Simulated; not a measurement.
The cell is a 5-atom cell of OH3Cl (R3m) from a materials database; cell and atoms were relaxed with r2SCAN+rVV10. Space group R3m (No. 160), trigonal; a = 4.827 Å, c = 8.074 Å in the conventional setting, 10.86 Å³ an atom. Around H lie 1 O at 1.01 Å and 1 Cl at 1.93 Å; around Cl lie 3 H at 1.93 Å; around O lie 3 H at 1.01 Å.

```cif
data_structure
_symmetry_space_group_name_H-M 'P 1'
_symmetry_Int_Tables_number 1
_cell_length_a 3.8741
_cell_length_b 3.8741
_cell_length_c 3.8741
_cell_angle_alpha 77.065
_cell_angle_beta 77.065
_cell_angle_gamma 77.065
_cell_volume 54.30
loop_
_atom_site_label
_atom_site_type_symbol
_atom_site_fract_x
_atom_site_fract_y
_atom_site_fract_z
_atom_site_occupancy
H1 H 0.64397 0.30004 0.30004 1
H2 H 0.30004 0.64397 0.30004 1
H3 H 0.30004 0.30004 0.64397 1
Cl1 Cl 0.00412 0.00412 0.00412 1
O1 O 0.45582 0.45582 0.45582 1
```

The questions ask for values computed with an electronic-structure code on this geometry. The values are computed, spin-unpolarised, and not measurements.

(1) Is there a gap with r2SCAN, and of what kind?

(2) How does the gap change from r2SCAN to LDA (8×8×8)?

(3) Estimate the gap with PBE on 8×8×8.

(4) Estimate the gap with DDH-PBE0 on 4×4×4.

(5) Order these levels by the gap that they give, smallest first.
A. PBE0
B. PBE
C. DDH-PBE0
D. r2SCAN
E. LDA
F. HSE06
G. LC-ωPBE

(6) Roughly how does the cost of the LC-ωPBE run (4×4×4) compare with r2SCAN's (8×8×8)?

Answers

(1) The r2SCAN gap is direct at Γ: 6.00 eV.

(2) The LDA gap is direct at Γ: 5.02 eV. The gap differs by -0.99 eV from r2SCAN's.

(3) The PBE gap is direct at Γ: 5.40 eV. The gap differs by -0.61 eV from r2SCAN's.

(4) DDH-PBE0 gives a direct gap of 8.77 eV at Γ. The share of exact exchange is 0.386. The gap differs by +2.77 eV from r2SCAN's.

(5) E (5.02 eV), B (5.40 eV), D (6.00 eV), F (6.83 eV), A (7.57 eV), C (8.77 eV), G (12.41 eV).

(6) About 1.5 times as much (28 core-seconds against 19 core-seconds, on 4 threads of Arm Neoverse V1, on a shared host).

The meshes of the hybrids are coarse, so their gaps aren't converged to the digits shown.
